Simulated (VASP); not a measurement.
# GaSe: molecular dynamics with a thermostat

GaSe, P6_3/mmc (no. 194), 8 atoms in the cell. PBE, molecular dynamics; PAW potentials Se, Ga (PBE set).

Ensemble: Nose-Hoover chain; Target temperature (K): 600.

## Input

INCAR:
```
ALGO = Normal ; EDIFF = 1E-6
ENCUT = 210 ; GGA = PE
IBRION = 0 ; ISIF = 2
ISMEAR = 0 ; ISYM = 0
KPAR = 2 ; LASPH = T
LCHARG = F ; LREAL = Auto
LWAVE = F ; MDALGO = 4
NELM = 60 ; NELMIN = 4
NHC_NCHAINS = 3 ; NHC_PERIOD = 30
NSW = 60 ; POTIM = 3.0
PREC = Normal ; RANDOM_SEED = 725162 0 0
SIGMA = 0.05 ; TEBEG = 600
```

KPOINTS:
```
k-points
0
Gamma
  3 3 1
```

POSCAR:
```
GaSe
1.0
    3.7420000000      0.0000000000      0.0000000000
   -1.8710000000      3.2406670610      0.0000000000
    0.0000000000      0.0000000000     15.9190000000
Se Ga
4 4
Direct
    0.6666666667      0.3333333333      0.4000000000
    0.3333333333      0.6666666667      0.9000000000
    0.6666666667      0.3333333333      0.1000000000
    0.3333333333      0.6666666667      0.6000000000
    0.6666666667      0.3333333333      0.8230000000
    0.3333333333      0.6666666667      0.3230000000
    0.6666666667      0.3333333333      0.6770000000
    0.3333333333      0.6666666667      0.1770000000
```

Commands:
```
cat potpaw_PBE.64/Se/POTCAR potpaw_PBE.64/Ga/POTCAR > POTCAR
mpirun -np 2 vasp_std > vasp.out
```

## Result

- Mean temperature (K): 462
- Rise of the mean potential energy above the start (meV/atom): 30.7
- Electronic steps per ionic step after the first: 4.0

Course of the run:

| Time (fs) | Temperature (K) | Potential energy less the first (meV/atom) |
|---|---|---|
| 3 | 604 | 0.0 |
| 18 | 576 | 3.1 |
| 30 | 475 | 14.7 |
| 45 | 311 | 33.8 |
| 57 | 236 | 43.3 |
| 72 | 251 | 43.6 |
| 84 | 284 | 42.6 |
| 99 | 267 | 49.2 |
| 111 | 249 | 55.4 |
| 126 | 357 | 49.3 |
| 138 | 553 | 33.7 |
| 153 | 817 | 12.6 |
| 165 | 892 | 9.1 |
| 180 | 689 | 34.5 |

REPORT:
```
MDALGO =   4
           NHC_NCHAINS =   3
            NHC_PERIOD =    30
            NHC_NRESPA =    1
                NHC_NS =  1
               SCALING =       0
                 CNEXP =     9.000   14.000
           RANDOM_SEED =            725162                0                0

   original number of atomic DOF:         21
   number of independent constraints:      0
   number of active DOF:                  21

========================================
         MD step No.       1
========================================

  Atomic velocities initialized by STEP_tb

  >Nose-Hoover_chains
                       xs       vs(fs^-1)
   nhc_s>   0.87142818E-06   0.11617822E-05
   nhc_s>  -0.13889371E-03  -0.18519803E-03
   nhc_s>  -0.13888889E-03  -0.18515946E-03

  >Energies
                    E_tot             E_pot             E_kin               EPS                ES
   e_b>   -0.28613793E+02   -0.29160095E+02    0.54630051E+00    0.14367246E-04   -0.13416370E-04

  >Temperature
               T_sim     T_inst
   tmprt>    600.000    603.763

           RANDOM_SEED =            725162               48                0

[... steps left out ...]

========================================
         MD step No.      60
========================================

  >Nose-Hoover_chains
                       xs       vs(fs^-1)
   nhc_s>  -0.50556342E+00  -0.49158809E-03
   nhc_s>   0.11664489E+01   0.18275307E-01
   nhc_s>  -0.43202145E+00   0.20430930E-01

  >Energies
                    E_tot             E_pot             E_kin               EPS                ES
   e_b>   -0.28612986E+02   -0.28883991E+02    0.62355903E+00    0.15840974E+00   -0.51096294E+00

  >Temperature
               T_sim     T_inst
   tmprt>    600.000    689.148

           RANDOM_SEED =            725162               48                0
```

OSZICAR:
```
N       E                     dE             d eps       ncg     rms          rms(c)
DAV:   1     0.112655041856E+03    0.11266E+03   -0.85553E+03   230   0.626E+02
DAV:   2    -0.211451616813E+02   -0.13380E+03   -0.13038E+03   325   0.149E+02
DAV:   3    -0.297027820568E+02   -0.85576E+01   -0.85198E+01   293   0.430E+01
DAV:   4    -0.298129678388E+02   -0.11019E+00   -0.11009E+00   304   0.526E+00
DAV:   5    -0.298142162864E+02   -0.12484E-02   -0.12483E-02   286   0.508E-01    0.897E+00
DAV:   6    -0.292832004053E+02    0.53102E+00   -0.91688E-01   259   0.371E+00    0.565E+00
DAV:   7    -0.291591598482E+02    0.12404E+00   -0.50631E-01   258   0.320E+00    0.804E-01
DAV:   8    -0.291578610100E+02    0.12988E-02   -0.25931E-02   286   0.781E-01    0.388E-01
DAV:   9    -0.291597084275E+02   -0.18474E-02   -0.66472E-03   265   0.364E-01    0.105E-01
DAV:  10    -0.291598596016E+02   -0.15117E-03   -0.88412E-04   332   0.134E-01    0.448E-02
DAV:  11    -0.291600827173E+02   -0.22312E-03   -0.36012E-04   265   0.985E-02    0.209E-02
DAV:  12    -0.291600935689E+02   -0.10852E-04   -0.25572E-05   300   0.225E-02    0.172E-02
[... left out ...]
     58 T=   803. E= -.28611700E+02 F= -.28991792E+02 E0= -.28991792E+02  EK= 0.72773E+00 SP= -.52E+00 SK= 0.17E+00
     59 T=   750. E= -.28611979E+02 F= -.28940892E+02 E0= -.28940892E+02  EK= 0.67936E+00 SP= -.52E+00 SK= 0.16E+00
[... last step whole ...]
       N       E                     dE             d eps       ncg     rms          rms(c)
DAV:   1    -0.288839724661E+02    0.56919E-01   -0.73181E-03   338   0.173E+00    0.747E-03
DAV:   2    -0.288839911658E+02   -0.18700E-04   -0.18867E-04   244   0.539E-02    0.389E-03
DAV:   3    -0.288839913699E+02   -0.20408E-06   -0.32726E-06   244   0.745E-03    0.223E-03
DAV:   4    -0.288839913408E+02    0.29087E-07   -0.22054E-07   178   0.221E-03
     60 T=   689. E= -.28612103E+02 F= -.28883991E+02 E0= -.28883991E+02  EK= 0.62444E+00 SP= -.51E+00 SK= 0.16E+00
```

Limits: 180 fs of 8 atoms are too short for converged averages; the cell is only 3.2 Å across, so each atom moves in step with near copies of itself.

VASP 6.6.1 took 293 s on 2 cores (AMD EPYC 7R43 (Zen 3)), a shared host.
